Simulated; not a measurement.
A plane-wave DFT run (scalar-relativistic PAW potentials unless the input names others): input and command.

```yaml
crystal:
  lattice:
    - [4.4676279261, 0.0, 0.0]
    - [0.0, 4.4676279261, 0.0]
    - [0.0, 0.0, 4.4676279261]
  atoms:
    - { symbol: Al, position: [0.0, 0.0, 0.0] }
    - { symbol: Ga, position: [0.5, 0.5, 0.0] }
    - { symbol: Ga, position: [0.5, 0.0, 0.5] }
    - { symbol: Ga, position: [0.0, 0.5, 0.5] }
    - { symbol: "N", position: [0.755030922, 0.743160415, 0.256839585] }
    - { symbol: "N", position: [0.755030922, 0.244969078, 0.755030922] }
    - { symbol: "N", position: [0.244969078, 0.755030922, 0.755030922] }
    - { symbol: "N", position: [0.244969078, 0.244969078, 0.244969078] }
  symmetry: { detect: false }
kpoints:
  mp_grid: { grid: [6, 6, 6] }
hamiltonian:
  xc: revpbe
scf:
  occupations: { method: gaussian, width: 0.05 }
  convergence: { dr2_threshold: 1.0e-05 }
output:
  forces: true
  eigenvalues: true
  stress: true
```

```bash
dft run input.yaml --threads 2 --pin off --max-ram 5120MiB --backend cpu --events-out ev --progress --plain --runs-dir out
```

Abridged log:
```
Warning: scf.convergence.dr2_threshold = 1e-5 eV is looser than this run's default, which is 1e-7 eV or tighter. The error in the forces grows as the threshold's square root, so leave the key out unless less accurate forces are enough
Warning: output.stress: scf.convergence.dr2_threshold = 1e-5 eV is looser than the 8e-10 eV advised for a printed stress (1e-10 eV for each atom of the cell: 8). ...
Basis set: ecut = 420 eV, 1743 PW (Γ), exchange–correlation on 60×60×60 points (8 copies of the dense FFT grid, shifted against one another)
Bands: 39, of which v1, the nominal top of the filled ones, is band 31 counted from 1 (30 counted from 0)
Symmetry: 1 space group operations
k-points: 112 of 216 (time reversal used)
SCF iter   1: F=—  HF=-13445.991314 eV  |F-HF|=—  |Δ(HF+E_count)|=         —  Δρ=2.56e-3  dr2=4.09e-3  ethr=1.77e-3  ⟨swp⟩=6.6  Hψ=17423  notcnv=0
SCF iter   2: F=—  HF=-13445.990569 eV  |F-HF|=—  |Δ(HF+E_count)|=   7.45e-4  Δρ=1.18e-3  dr2=8.36e-4  ethr=6.60e-6  ⟨swp⟩=2.0  Hψ=8487  notcnv=0  defer=3
SCF iter   3: F=—  HF=-13445.990591 eV  |F-HF|=—  |Δ(HF+E_count)|=   2.20e-5  Δρ=7.04e-4  dr2=2.37e-4  ethr=1.35e-6  ⟨swp⟩=2.5  Hψ=7496  notcnv=0
automatic band count: iteration 3 solves 38 bands in place of 39: the levels show a gap, and the empty bands left out lie too high to hold charge; the band table lists the bands solved (type scf.n_extra_bands for more)
SCF iter   4: F=—  HF=-13445.990638 eV  |F-HF|=—  |Δ(HF+E_count)|=   4.66e-5  Δρ=1.19e-4  dr2=1.37e-5  ethr=3.82e-7  ⟨swp⟩=3.0  Hψ=8451  notcnv=0
SCF iter   5: F=-13445.990642 eV  HF=-13445.990640 eV  |F-HF|=1.41e-6  |Δ(HF+E_count)|=   2.47e-6  Δρ=4.29e-5  dr2=8.70e-7  ethr=2.21e-8  ⟨swp⟩=2.9  Hψ=7398  notcnv=0
SCF iter   6: F=-13445.990642 eV  HF=-13445.990642 eV  |F-HF|=7.19e-8  |Δ(HF+E_count)|=   1.63e-6  Δρ=6.80e-6  dr2=4.03e-8  ethr=1.40e-9  ⟨swp⟩=4.7  Hψ=14498  notcnv=0
SCF 1 converged in 6 iterations: F = -13445.990642 eV  dr2 = 4.03e-8
SCF converged after 6 iterations
Free energy (F): -13445.990642 eV
Harris-Foulkes:  -13445.990642 eV  (|F-HF|=7.19e-8)
Internal energy: -13445.990642 eV  (E = F + TS)
E sigma→0 (E₀):  -13445.990642 eV
Fermi energy:    10.348757 eV
--- Forces (eV/Å), atoms counted from 1 ---
  atom   1  Al    -0.19933050    -0.27598341     0.27598477
  atom   2  Ga    -0.00292827    -0.03865030     0.03427172
  atom   3  Ga    -0.00292843    -0.03427106     0.03865008
  atom   4  Ga     0.33612977    -0.37803415     0.37803378
  atom   5  N     -0.03636565     1.10022937    -1.10022871
  atom   6  N      0.08630221    -0.24170854     0.24170793
  atom   7  N     -0.09043918     0.10549087     0.23706764
  atom   8  N     -0.09043926    -0.23706844    -0.10549005
--- Stress (GPa, compression-positive) ---
        8.753439      -0.955918       0.955916
       -0.955903       8.722320      -0.115289
        0.955902      -0.115289       8.722320
  P = ⅓ Tr σ = 8.7327 GPa (87.327 kbar)
```

Apart from outputs and empty bands, the input differs from a reference run on usual settings in crystal.symmetry: not typed → {"detect": false}; scf.convergence.dr2_threshold: not typed → 1e-05; hamiltonian.xc: "pbesol" → "revpbe"; basis.ecutwfc: 420 → not typed. The reference, at the same geometry (not necessarily relaxed), gave pressure 0.19 GPa, largest force 1.398 eV/Å, gap on the mesh 2.25 eV. This run converged in 6 SCF iterations (reference: 7) with a total energy on another zero, pressure 8.73 GPa, largest force 1.556 eV/Å, gap on the mesh 2.33 eV.

The SCF went on to a residual of 4e-08 eV, far under the typed threshold, which therefore didn't bind.

Time: 37 s on 2 threads of Intel(R) Xeon(R) Processor @ 2.50GHz (Skylake/Cascade Lake), with other jobs on the host, peak memory 0.55 GiB.